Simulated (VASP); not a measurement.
Write the native input for VASP 6.6.1 that does the following.

- Task: single point
- Functional: PBE
- Potentials or basis: VASP PAW PBE potentials, release 64 (Rh_GW, H_GW)
- Cutoff: 400 eV
- k mesh: 6 × 6 × 6
- Occupations: gaussian, width 0.02 eV
- Spin: no spin polarisation
- Further INCAR settings: ALGO = Normal; EDIFF = 1e-06; NBANDS = 12

The structure of HRh lies in POSCAR:

```
HRh
1.0
    0.0000000000      2.0124788818      2.0124788818
    2.0124788818      0.0000000000      2.0124788818
    2.0124788818      2.0124788818      0.0000000000
Rh H
1 1
Direct
    0.0000000000      0.0000000000      0.0000000000
    0.5000000000      0.5000000000      0.5000000000
```

The cell comes from a database or a generator and needn't be the stable form of this composition.

One way to write it, as run:

INCAR

```
ALGO = Normal
EDIFF = 1E-6
ENCUT = 400
GGA = PE
ISIF = 2
ISMEAR = 0
LASPH = True
LCHARG = False
LREAL = False
LWAVE = False
NBANDS = 12
NELM = 100
PREC = Accurate
SIGMA = 0.02
```

KPOINTS

```
k-points
0
Gamma
  6 6 6
```

Potentials or basis: VASP PAW PBE potentials, release 64 (Rh_GW, H_GW).

Launch:

```console
$ cat potpaw_PBE.64/Rh_GW/POTCAR potpaw_PBE.64/H_GW/POTCAR > POTCAR
$ mpirun -np 1 vasp_std > vasp.out
```

Results of the run:

```
Pressure               : -0.1 GPa
Band gap on the k mesh : none (metal or under the smearing width)
```

Caveat: the k mesh is coarse (spacing up to 0.45 Å⁻¹), so the values aren't converged.

Run time: 19 s on 1 thread of Intel(R) Xeon(R) Platinum 8175M CPU @ 2.50GHz (Skylake/Cascade Lake), with other jobs on the host, peak memory 0.13 GiB.
